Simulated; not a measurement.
# Si: gaps at several levels of theory, part 2 of 2

Aim: the gap, band edges and levels at named points of Si.

unnamed code; DFT PBEsol, scalar-relativistic, plane waves, PAW. Steps at another level of theory say so in their titles or inputs.

### Step 4. Band edges over the whole zone

File input.yaml:

```yaml
crystal:
  lattice:
    - [0.0, 2.7168139163, 2.7168139163]
    - [2.7168139163, 0.0, 2.7168139163]
    - [2.7168139163, 2.7168139163, 0.0]
  atoms:
    - { symbol: Si, position: [0.0, 0.0, 0.0] }
    - { symbol: Si, position: [0.25, 0.25, 0.25] }
basis:
  ecutwfc: 420
kpoints:
  mp_grid: { grid: [12, 12, 12] }
  band_path: { path: [VBM, CBM], npoints: 2 }
hamiltonian:
  xc: pbesol
scf:
  occupations: { method: gaussian, width: 0.02 }
output:
  forces: true
  stress: true
  eigenvalues: true
```

On the command line:

```bash
> dft run input.yaml --threads 2 --pin off --max-ram 5120MiB --backend cpu --events-out ev --progress --plain --runs-dir out
```

The program printed, cut to the lines that bear on the results:

```text
Warning: RAYON_NUM_THREADS=2 ignored (pool sized by the plan → 2); use --threads N
[...]
Pseudopotentials: kind: paw
Pseudopotential: Si, paw, valence charge 4, recommended cutoff 420 eV (normal), Si.paw
Functional definition: PBEsol
[...]
Crystal: 2 atoms, lattice volume = 40.106 Å³
Basis set: ecut = 420 eV, 749 PW (Γ), exchange–correlation on 54×54×54 points (8 copies of the dense FFT grid, shifted against one another)
Bands: 8, of which v1, the nominal top of the filled ones, is band 4 counted from 1 (3 counted from 0)
Symmetry: 48 space group operations
Space group: Fd-3m (ITA 227), of the structure as read, at distance tolerance 3.4e-5 Å
k-points: 72 of 1728
[...]
SCF iter   1: F=—  HF=-1242.985437 eV  |F-HF|=—  |Δ(HF+E_count)|=         —  Δρ=2.92e-3  dr2=3.84e-3  ethr=1.77e-3  ⟨swp⟩=6.2  Hψ=5224  notcnv=0
[...]
NSCF: frozen V_eff on 7 k-points
NSCF: frozen V_eff on 10 k-points
NSCF: frozen V_eff on 9 k-points
NSCF: frozen V_eff on 2 k-points
NSCF: frozen V_eff on 11 k-points
NSCF: frozen V_eff on 4 k-points
NSCF: frozen V_eff on 6 k-points
NSCF: frozen V_eff on 4 k-points
NSCF: frozen V_eff on 6 k-points
NSCF: frozen V_eff on 4 k-points
NSCF: frozen V_eff on 4 k-points
NSCF: frozen V_eff on 2 k-points
NSCF: frozen V_eff on 3 k-points
SCF converged after 6 iterations
Free energy (F): -1242.984967 eV
[...]
E sigma→0 (E₀):  -1242.984967 eV
Fermi energy:    6.396484 eV
[...]
--- Forces (eV/Å), atoms counted from 1 ---
  atom   1  Si     0.00000000    -0.00000000     0.00000000
  atom   2  Si     0.00000000    -0.00000000     0.00000000
[...]
--- Stress (GPa, compression-positive) ---
        0.001752       0.000000      -0.000000
        0.000000       0.001752       0.000000
        0.000000       0.000000       0.001752
  P = ⅓ Tr σ = 0.0018 GPa (0.018 kbar)
--- Band table (eV; the first three rows and the last of 72) ---
  k-point 0: bands = ["-5.8122", "6.1646", "6.1646", "6.1646", "8.6840", "8.6840", "8.6840", "9.4568"]
[...]
```

It took 2.2 s on 2 threads of Intel Xeon Platinum 8259CL at 2.50GHz (Skylake/Cascade Lake), shared host; peak memory 0.37 GiB.

### Step 5. Levels with PBEsol on the hybrid's mesh

Edit input.yaml of step 4 so:

```diff
@@ -11,4 +11,13 @@
 kpoints:
-  mp_grid: { grid: [12, 12, 12] }
-  band_path: { path: [VBM, CBM], npoints: 2 }
+  mp_grid: { grid: [6, 6, 6] }
+  band_path:
+    path:
+      - [0.0, 0.0, 0.0]
+      - [0.5, 0.0, 0.5]
+      - [0.625, 0.25, 0.625]
+      - [0.375, 0.375, 0.75]
+      - [0.5, 0.5, 0.5]
+      - [0.5, 0.25, 0.75]
+      - [0.0, 0.421875, 0.421875]
+    npoints: 1
 hamiltonian:
@@ -17,2 +26,3 @@
   occupations: { method: gaussian, width: 0.02 }
+  n_extra_bands: 4
 output:
```

On the command line:

```bash
> dft run input.yaml --threads 2 --pin off --max-ram 5120MiB --backend cpu --events-out ev --progress --plain --runs-dir out
```

The program printed, cut to the lines that bear on the results:

```text
Warning: RAYON_NUM_THREADS=2 ignored (pool sized by the plan → 2); use --threads N
scf.n_extra_bands = 4 over 4 filled bands (N_el = 8.0): the run solves 8 bands
[...]
[... 3 set-up lines as earlier in the session ...]
[...]
Crystal: 2 atoms, lattice volume = 40.106 Å³
Basis set: ecut = 420 eV, 749 PW (Γ), exchange–correlation on 54×54×54 points (8 copies of the dense FFT grid, shifted against one another)
Bands: 8, of which v1, the nominal top of the filled ones, is band 4 counted from 1 (3 counted from 0)
[... 2 set-up lines as earlier in the session ...]
k-points: 16 of 216
[...]
SCF iter   1: F=—  HF=-1242.959548 eV  |F-HF|=—  |Δ(HF+E_count)|=         —  Δρ=2.42e-3  dr2=2.53e-3  ethr=1.77e-3  ⟨swp⟩=6.2  Hψ=1157  notcnv=0
[...]
SCF iter   6: F=-1242.959357 eV  HF=-1242.959357 eV  |F-HF|=1.00e-11  |Δ(HF+E_count)|=  5.70e-10  Δρ=3.52e-7  dr2=3.22e-11  ethr=3.77e-11  ⟨swp⟩=1.5  Hψ=389  notcnv=0
[...]
NSCF: frozen V_eff on 7 k-points
SCF converged after 6 iterations
Free energy (F): -1242.959357 eV
[...]
E sigma→0 (E₀):  -1242.959357 eV
Fermi energy:    6.469737 eV
[...]
--- Forces (eV/Å), atoms counted from 1 ---
  atom   1  Si     0.00000000     0.00000000     0.00000000
  atom   2  Si    -0.00000000     0.00000000     0.00000000
[...]
--- Stress (GPa, compression-positive) ---
        0.076802      -0.000000       0.000000
        0.000000       0.076802       0.000000
        0.000000      -0.000000       0.076802
  P = ⅓ Tr σ = 0.0768 GPa (0.768 kbar)
--- Band table (eV; the first three rows and the last of 16) ---
  k-point 0: bands = ["-5.8055", "6.1735", "6.1735", "6.1735", "8.6889", "8.6889", "8.6889", "9.4656"]
[...]
```

Wall time 0.67 s (2 threads of Intel Xeon Platinum 8259CL at 2.50GHz (Skylake/Cascade Lake), shared host); peak memory 0.32 GiB.

Levels at named points, in eV from the top of the last band filled by count:

```
  point  band 2  band 3  band 4  band 5  band 6  band 7
      Γ    0.00    0.00    0.00    2.52    2.52    2.52
      X   -7.82   -2.87   -2.87    0.59    0.59   10.04
      U   -7.24   -4.35   -2.44    1.09    4.04    7.41
      K   -7.24   -4.35   -2.44    1.09    4.04    7.41
      L   -7.01   -1.20   -1.20    1.46    3.27    3.27
      W   -7.66   -3.90   -3.90    4.17    4.17    4.94
bottom*   -6.56   -2.77   -2.77    0.46    1.02    8.87
```

* Points where the relaxation's level has its edges, typed into the path; another level's edges can lie beside them.

### Step 6. Levels with HSE06

Edit input.yaml of step 5 so:

```diff
@@ -23,9 +23,7 @@
 hamiltonian:
-  xc: pbesol
+  xc: hse06
 scf:
-  occupations: { method: gaussian, width: 0.02 }
+  occupations: { method: fixed }
   n_extra_bands: 4
 output:
-  forces: true
-  stress: true
   eigenvalues: true
```

On the command line:

```bash
> dft run input.yaml --threads 2 --pin off --max-ram 5120MiB --backend cpu --events-out ev --progress --plain --runs-dir out
```

The program printed:

```text
Warning: RAYON_NUM_THREADS=2 ignored (pool sized by the plan → 2); use --threads N
scf.n_extra_bands = 4 over 4 filled bands (N_el = 8.0): the run solves 8 bands
[... 3 set-up lines as earlier in the session ...]
Functional definition: HSE06
  parameter a = 0.25
  parameter omega = 0.11/bohr
  exchange = pbe_x - a*pbe_x_sr(omega) + a*exact_x_sr(omega)
  correlation = pbe_c
davidson cushion auto → on  (no smearing: the cushion is to keep the highest requested band from converging to the state above it; pin scf.eigensolver.cushion to override)
Crystal: 2 atoms, lattice volume = 40.106 Å³
Basis set: ecut = 420 eV, 749 PW (Γ)
Bands: 8, of which v1, the nominal top of the filled ones, is band 4 counted from 1 (3 counted from 0)
[... 2 set-up lines as earlier in the session ...]
k-points: 16 of 216
[... 6 set-up lines as earlier in the session ...]
Functional: x = pbe(κ = 0.804, μ = 0.2195149727645171), c = pbe(β = 0.06672455060314922), warm-up for x = pbe(κ = 0.804, μ = 0.2195149727645171) + 0.25 (exact − pbe) at short range (hse, ω = 0.20786987370883472 Å⁻¹), c = pbe(β = 0.06672455060314922); HSE06 as pw.x's `hse` composes it (authors' and Libxc's form: `xc: wpbeh`)
SCF iter   1: F=—  HF=-1271.584407 eV  |F-HF|=—  |Δ(HF+E_count)|=         —  Δρ=7.30e-4  dr2=8.10e-5  ethr=1.77e-3  ⟨swp⟩=7.2  Hψ=709  notcnv=0
preconditioner: auto → none  [insulator: Δε(μ)=0.704 eV  Ē_g=9.471 eV  n_scr=8 (ndim 8)  ℏωp=16.6 eV  f_vac=0.000]
SCF iter   2: F=-1271.584627 eV  HF=-1271.584581 eV  |F-HF|=4.62e-5  |Δ(HF+E_count)|=   1.74e-4  Δρ=3.65e-4  dr2=1.99e-5  ethr=1.01e-6  ⟨swp⟩=5.0  Hψ=538  notcnv=0  defer=1
SCF 1 stopped early in 2 iterations: F = -1271.584627 eV  dr2 = 1.99e-5
[... 2 set-up lines as earlier in the session ...]
Functional: x = pbe(κ = 0.804, μ = 0.2195149727645171) + 0.25 (exact − pbe) at short range (hse, ω = 0.20786987370883472 Å⁻¹), c = pbe(β = 0.06672455060314922); HSE06 as pw.x's `hse` composes it (authors' and Libxc's form: `xc: wpbeh`)
Exchange kernel: α = 0.2500, screened, ω = 0.2079 Å⁻¹, Wigner–Seitz truncation, v(0) = 1046.4058 eV·Å³, q-mesh 6×6×6, nearest image of the exchange supercell L = 23.05 Å, pair-density grid 20×20×20, without the augmentation charges, whose exchange is taken in its separable form by FFT convolution over the k-point mesh (sized by the pseudopotential files, 24×24×24 at the most), smooth part of the exact exchange by density-matrix convolution
Frozen-core exchange: fock
SCF iter   1: F=—  HF=-1272.566161 eV  |F-HF|=—  |Δ(HF+E_count)|=         —  Δρ=2.84e-3  dr2=2.46e-3  ethr=2.49e-6  ⟨swp⟩=6.2  Hψ=703  notcnv=0
preconditioner: auto → none  [insulator: Δε(μ)=1.234 eV  Ē_g=10.838 eV  n_scr=8 (ndim 8)  ℏωp=16.6 eV  f_vac=0.000]
SCF iter   2: F=—  HF=-1272.565131 eV  |F-HF|=—  |Δ(HF+E_count)|=   1.03e-3  Δρ=1.31e-3  dr2=7.49e-4  ethr=2.49e-6  ⟨swp⟩=3.1  Hψ=449  notcnv=0
SCF iter   3: F=—  HF=-1272.567590 eV  |F-HF|=—  |Δ(HF+E_count)|=   2.46e-3  Δρ=4.61e-4  dr2=6.75e-5  ethr=2.49e-6  ⟨swp⟩=3.3  Hψ=433  notcnv=0
iter 4 solved again at ethr=6.83e-9 eV; its pass at ethr=6.93e-7 eV (dr2=5.46e-7 eV) is discarded
SCF iter   4: F=—  HF=-1272.567570 eV  |F-HF|=—  |Δ(HF+E_count)|=   2.01e-5  Δρ=4.91e-5  dr2=6.35e-6  ethr=6.83e-9  ⟨swp⟩=4.0  Hψ=743  notcnv=0
eigensolver tolerance schedule: the retry pair's looser diagonalisation over-reported the residual by 0.18 of it (diagonalisation noise at 0.18 of the residual, at the tolerance the schedule requests for it); recorded, not acted on — ethr = c·dr2/N_el stays at c = 1.0e-1
SCF iter   5: F=-1272.567615 eV  HF=-1272.567616 eV  |F-HF|=9.39e-7  |Δ(HF+E_count)|=   4.60e-5  Δρ=7.45e-5  dr2=2.05e-6  ethr=5.80e-9  ⟨swp⟩=4.2  Hψ=526  notcnv=0
SCF 2 stopped early in 5 iterations: F = -1272.567615 eV  dr2 = 2.05e-6
hybrid outer 1: dexx = +3.035e-3 eV, tail = 5.56e-6 eV
Exchange kernel: α = 0.2500, screened, ω = 0.2079 Å⁻¹, Wigner–Seitz truncation, v(0) = 1046.4058 eV·Å³, q-mesh 6×6×6, nearest image of the exchange supercell L = 23.05 Å, pair-density grid 20×20×20, without the augmentation charges, whose exchange is taken in its separable form by FFT convolution over the k-point mesh (sized by the pseudopotential files, 24×24×24 at the most), smooth part of the exact exchange by density-matrix convolution
Frozen-core exchange: fock
SCF iter   1: F=—  HF=-1272.567603 eV  |F-HF|=—  |Δ(HF+E_count)|=         —  Δρ=1.53e-5  dr2=6.42e-8  ethr=3.47e-7  ⟨swp⟩=2.0  Hψ=320  notcnv=0
preconditioner: auto → none  [insulator: Δε(μ)=1.283 eV  Ē_g=10.850 eV  n_scr=8 (ndim 8)  ℏωp=16.6 eV  f_vac=0.000]
iter 2 solved again at ethr=7.44e-11 eV; its pass at ethr=7.79e-10 eV (dr2=5.96e-9 eV) is discarded
SCF iter   2: F=-1272.567603 eV  HF=-1272.567603 eV  |F-HF|=8.30e-10  |Δ(HF+E_count)|=   9.15e-9  Δρ=7.11e-6  dr2=8.36e-9  ethr=7.44e-11  ⟨swp⟩=2.1  Hψ=762  notcnv=0  defer=1
SCF 3 converged in 2 iterations: F = -1272.567603 eV  dr2 = 8.36e-9
hybrid outer 2: dexx = +2.290e-8 eV, tail = 1.73e-8 eV, Δε = 9.17e-4 eV (about 1.01e-4 eV left of the loop's levels)
the search or the solves at the SCF's close seem to have found levels that the self-consistency loop had missed (the run counts 1). By its estimate they hold under 1e-12 electrons; where the run keeps them, the occupations were computed again with them
NSCF: frozen V_eff on 7 k-points
hybrid SCF converged: 2 outer / 7 inner (+2 warm-up), last move |dexx| = 2.29e-8 eV, tail = 1.73e-8 eV
Stability not checked: this state was not tested for a lower state beside it, because the functional holds exact exchange (a hybrid, or Hartree-Fock), whose exchange loop this test does not read (fock_operator; see scf.lower_state_search)
Free energy (F): -1272.567603 eV
Frozen-core exchange: fock
Harris-Foulkes:  -1272.567603 eV  (|F-HF|=8.30e-10)
Internal energy: -1272.567603 eV  (E = F + TS)
E sigma→0 (E₀):  -1272.567603 eV
Fermi energy:    5.877388 eV
--- Per-component energies (eV) ---
  E_band       = 2.421554
  E_kinetic    = 80.986271
  E_local      = -53.910986  (includes V_loc(G=0)·N_el)
  E_nonlocal   = 50.647482
  E_hartree    = 14.992203
  E_xc         = -90.014108
  E_vxc        = -76.413214  (∫ρ·V_xc dr)
  E_exx        = -11.178718  (= α·E_x^exact, valence–valence)
  E_paw        = -1035.562855  (= ΣΔE_a)
  E_vpaw       = -6.514777  (= ΣTr[D̂ρ^β])
  E_aug_tail   = 0.000012  (compensation charges beyond the density's cutoff)
  E_ewald      = -228.408671
  E_core_change = -0.118233  (= ΣΔE_core)
  E_smearing   = -0.000000  (= −TS)
  E_closure    = -0.000000  (closes the sum)
  Σ components = -1272.567603   (vs F -1272.567603, Δ=-2.27e-13)
--- Band table (eV; the first three rows and the last of 16) ---
  k-point 0: bands = ["-7.3965", "5.8774", "5.8774", "5.8774", "9.1925", "9.1925", "9.1925", "10.1770"]
  k-point 1: bands = ["-6.9967", "3.3207", "5.4039", "5.4039", "8.9752", "9.8793", "9.8793", "12.3131"]
  k-point 2: bands = ["-5.8698", "0.0103", "4.7929", "4.7929", "8.3476", "10.1891", "10.1891", "14.7184"]
  k-point 15: bands = ["-2.6484", "-2.6484", "1.9128", "1.9128", "9.3265", "9.3265", "13.6757", "13.6757"]
```

Wall time 26 s (2 threads of Intel Xeon Platinum 8259CL at 2.50GHz (Skylake/Cascade Lake), shared host); peak memory 0.82 GiB.

Levels at named points, in eV from the top of the last band filled by count:

```
  point  band 2  band 3  band 4  band 5  band 6  band 7
      Γ    0.00    0.00    0.00    3.32    3.32    3.32
      X   -8.66   -3.13   -3.13    1.28    1.28   11.47
      U   -8.00   -4.69   -2.66    1.82    4.93    8.61
      K   -8.00   -4.69   -2.66    1.82    4.93    8.61
      L   -7.71   -1.31   -1.31    2.23    4.13    4.13
      W   -8.48   -4.19   -4.19    5.03    5.03    5.96
bottom*   -7.24   -3.02   -3.02    1.13    1.74   10.15
```

* Points where the relaxation's level has its edges, typed into the path; another level's edges can lie beside them.

### Step 7. The ladder

```
                      level  k mesh  gap (eV)  least direct gap (eV)  top at           bottom at  CPU time (s)
PBEsol on the hybrid's mesh   6×6×6      0.46                   2.52       Γ  (0.00, 0.42, 0.42)           0.9
                      HSE06   6×6×6      1.13                   3.32       Γ  (0.00, 0.42, 0.42)            49
```

Gaps are by band count over the mesh and the named points; a gap of 0 means that the bands overlap or touch.

### Step 8. Summary of results

What follows sums up all 2 parts. Changes of volume or cell count from the first structure of part 1.

| quantity | value |
| --- | --- |
| relaxed cell (conventional) | a = 5.434 Å, b = 5.434 Å, c = 5.434 Å, α = 90.00°, β = 90.00°, γ = 90.00° |
| space group (0.01 Å) | Fd-3m (No. 227) |
| volume | 20.05 Å³/atom |
| gap, HSE06 | 1.13 eV, indirect |

The volume hardly moved (+0.4 %). At HSE06 the gap is 1.13 eV, from Γ to (0.00, 0.42, 0.42). Against the measured gap of Si, 1.12 eV (indirect; 300 K; “Enhanced near-infrared absorber: two-step fabricated structured black silicon and its device application”, 2018, pmc:6179974), the calculated 1.13 eV is off by +0.01 eV. That is HSE06, the nearest rung, at the geometry relaxed with PBEsol, without temperature or excitons.
